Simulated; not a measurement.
## GaN: a vibration from a frozen displacement

All numbers below come from DFT PBE, scalar-relativistic, plane waves, PAW. The runs took a 420 eV cutoff, a Γ-centred 12×12×6 mesh and Gaussian smearing (0.05 eV). No spin polarisation. Energies are free energies at this smearing, counted from the undisturbed cell; pressure is positive in compression.

The starting cell (relaxed at this level):

```
Ga N
1.0
     3.21843    0.00000    0.00000
    -1.60921    2.78724    0.00000
     0.00000    0.00000    5.24303
Ga N
2 2
Direct
  0.33333 0.66667 0.99913
  0.66667 0.33333 0.49913
  0.33333 0.66667 0.37587
  0.66667 0.33333 0.87587
```

Atom 3 (N) is moved by x along the Cartesian unit vector (-0.818, -0.472, 0.329); the cell and all other atoms stay fixed. The cell's volume is 47.03 Å³; the moved atoms weigh 14.007 u together and the others 153.453 u.

| x (Å) | ΔE (meV/cell) | total force on the moved atoms along the move (eV/Å) | pressure (GPa) |
| --- | --- | --- | --- |
| -0.3000 | 362.99 | 1.8494 | 2.6019 |
| -0.2400 | 255.18 | 1.7290 | 1.8552 |
| -0.1800 | 157.54 | 1.5069 | 1.1566 |
| -0.1200 | 76.81 | 1.1619 | 0.5659 |
| -0.0600 | 21.06 | 0.6696 | 0.1535 |
| 0.0000 | 0.00 | 0.0000 | 0.0030 |
| 0.1200 | 111.45 | -2.0336 | 0.8966 |
| 0.1800 | 275.95 | -3.5106 | 2.1883 |
| 0.2400 | 540.96 | -5.4004 | 4.2423 |
| 0.3000 | 934.49 | -7.8160 | 7.2395 |

What frequency belongs to this motion?

The force constant is k = −dF/dx = 13.089 eV/Å², from the parabola through x = -0.0600, 0 and 0.1200. In every cell the moved atoms swing against the rest, so the mass is μ = m₁m₂/(m₁ + m₂) = 12.835 u, and ν̃ = 521.5 cm⁻¹ × √(|k|/μ) = 527 cm⁻¹. Steps this long are already anharmonic: the energies of the same points give k = 14.219 eV/Å², so the harmonic k is uncertain by that gap or more. The pattern needn't be a normal mode: ν̃² is then a weighted mean of the squared nonzero frequencies at the zone centre of this cell, taken without macroscopic field, so it lies between the lowest and the highest of them.

How far does the harmonic law reach?

At x = -0.300 Å, kx²/2 = 589.02 meV against the computed 362.99 meV (-38.4 %): the well softens in this direction at large amplitude.

The displacement runs along one of the Ga–N bonds, and positive x shortens it. This explains the lopsided well: at 0.3000 Å the energy is 934.49 meV on the compressed side but only 362.99 meV on the stretched side. Pushing N into Ga brings steeply rising Pauli repulsion, while pulling it away weakens the covalent and electrostatic attraction, so the restoring force per unit displacement grows steadily from the most stretched to the most compressed geometry. The dominant anharmonicity is therefore cubic. With unequal steps on the two sides, this term also enters the curvature taken from the energies, which probably accounts for most of its excess over the force-derived value.

The pressure rises for displacements of either sign, which implies that this motion stiffens as the cell shrinks, as expected for bond stretching in a tetrahedral semiconductor. That suggests a positive Grüneisen parameter for this pattern, but it doesn't settle the sign of the thermal expansion at low temperature, where soft shear-like acoustic modes carry much of the weight.

Time and hardware: 9 of the runs behind this (PBE single point; inputs of 4 atoms) took 2.7 to 14 s of wall time each (median 10 s), on 1 to 2 threads of Arm Neoverse V2 or Intel Xeon 6975P-C (Granite Rapids). Launch command of the longest: `dft run input.yaml --threads 1 --pin off --max-ram 2560MiB --backend cpu --events-out ev --progress --plain --runs-dir out`. The hosts were shared, and the program was a development build.
